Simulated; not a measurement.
Energy landscape near a Ti2Ga3 structure

Computed with DFT PBE, scalar-relativistic, plane waves, PAW.

Plane waves to 420 eV, a k mesh through Γ of 6×6×8 on the computed 10-atom cell and Gaussian smearing (0.10 eV); no spin polarisation.

Reference cell:

```yaml
crystal:
  lattice:
    - [6.28400, 0.00000, 0.00000]
    - [0.00000, 6.28400, 0.00000]
    - [0.00000, 0.00000, 4.01000]
  atoms:
    - { symbol: Ti, position: [0.30900, 0.12500, 0.50000] }
    - { symbol: Ti, position: [0.87500, 0.30900, 0.50000] }
    - { symbol: Ti, position: [0.69100, 0.87500, 0.50000] }
    - { symbol: Ti, position: [0.12500, 0.69100, 0.50000] }
    - { symbol: Ga, position: [0.00000, 0.00000, 0.00000] }
    - { symbol: Ga, position: [0.50000, 0.50000, 0.50000] }
    - { symbol: Ga, position: [0.18600, 0.39100, 0.00000] }
    - { symbol: Ga, position: [0.60900, 0.18600, 0.00000] }
    - { symbol: Ga, position: [0.81400, 0.60900, 0.00000] }
    - { symbol: Ga, position: [0.39100, 0.81400, 0.00000] }
```

Each variant moves atoms of this cell by the vectors given, if any (Å), and then applies a symmetric strain (tensor components, Cartesian axes). The reference cell isn't relaxed at this level. Energies are per atom at zero smearing, counted from the lowest variant. Pressure is positive in compression.

1. no strain; moves: Ga6 (0.000, 0.225, 0.000)
2. no strain; moves: Ga9 (-0.363, -0.064, 0.071)
3. strain (xx yy zz yz xz xy, %) -0.36 -0.24 1.78 0.00 0.00 6.00; moves: Ti1 (-0.031, -0.005, 0.002); Ti2 (-0.085, 0.010, 0.034); Ti3 (0.031, 0.005, 0.002); Ti4 (0.085, -0.010, 0.034); Ga5 (0.000, 0.000, 0.019); Ga6 (0.000, 0.000, -0.053); Ga7 (0.026, 0.057, 0.026); Ga8 (0.010, 0.016, -0.045); Ga9 (-0.026, -0.057, 0.026); Ga10 (-0.010, -0.016, -0.045)

```
variant  ΔE (meV/atom) P (GPa) largest force (eV/Å) space group
      1            0.0     0.89                  2.12           Pm
      2           16.5     0.84                  2.08           P1
      3           54.3     1.29                  1.83           P2
```

Cost: 3 runs of about 11 core-minutes in all, on Arm Neoverse V1 (shared hosts).